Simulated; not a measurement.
Computed with an electronic-structure code, not measured. Plane-wave DFT: an element X is put into a periodic supercell of the crystal below and the atoms relax. X is one of the candidates, and is told by the neutral defect's formation energy over the elements (uncorrected), its moments where the run had spin, and its relaxed neighbours, eight at most.

```
cell
1.0
     0.0000    2.1268    2.1268
     2.1268    0.0000    2.1268
     2.1268    2.1268    0.0000
Mg O
1 1
Direct
  0.0000 0.0000 0.0000
  0.5000 0.5000 0.5000
```

- host atoms in supercell: 54
- functional: PBE
- wave cutoff: 420 eV
- k mesh: 2, 2, 2
- k shift: 0, 0, 0 mesh steps
- gaussian smearing: 0.02 eV
- start displacement: 0 angstrom
- electrons started on: no chosen atoms
- candidate elements: P, Ca, Sc, Cu, Nb, Pb
- found formation energy: 0.468 eV
- found largest move from host sites: 0.102 angstrom

```tsv
supercell vector	supercell times a (host cell vectors)	supercell times b (host cell vectors)	supercell times c (host cell vectors)
A	3	0	0
B	0	3	0
C	0	0	3
```

```
change element  change kind  change place a (host cell vectors)  change place b (host cell vectors)  change place c (host cell vectors)
             X        on Mg                                   0                                   1                                   1
```

```csv
found neighbour element,found neighbour distance (angstrom)
O,2.229
O,2.229
O,2.229
O,2.229
O,2.229
O,2.229
```

Which element is X?

Ca.

Caveats: the atoms kept the symmetry of the start, so a distorted state could lie lower; the supercell is small.

Time and hardware: 4 timed runs behind this (inputs of 2 to 54 atoms) needed 0.51 to 26 s of wall time each, on 8 threads of Arm Neoverse V2. Of these: PBE cell relaxation (2 atoms), 1.4 s; PBE single point (54 atoms), 3.3 s; PBE relaxation (54 atoms), 26 s. Launch command: `dft run input.yaml --threads 8 --pin off --max-ram 16384MiB --backend cpu --events-out ev --progress --plain --runs-dir out`. Each time covers all that its run computed. The machines were shared with other jobs. The program was a development build.
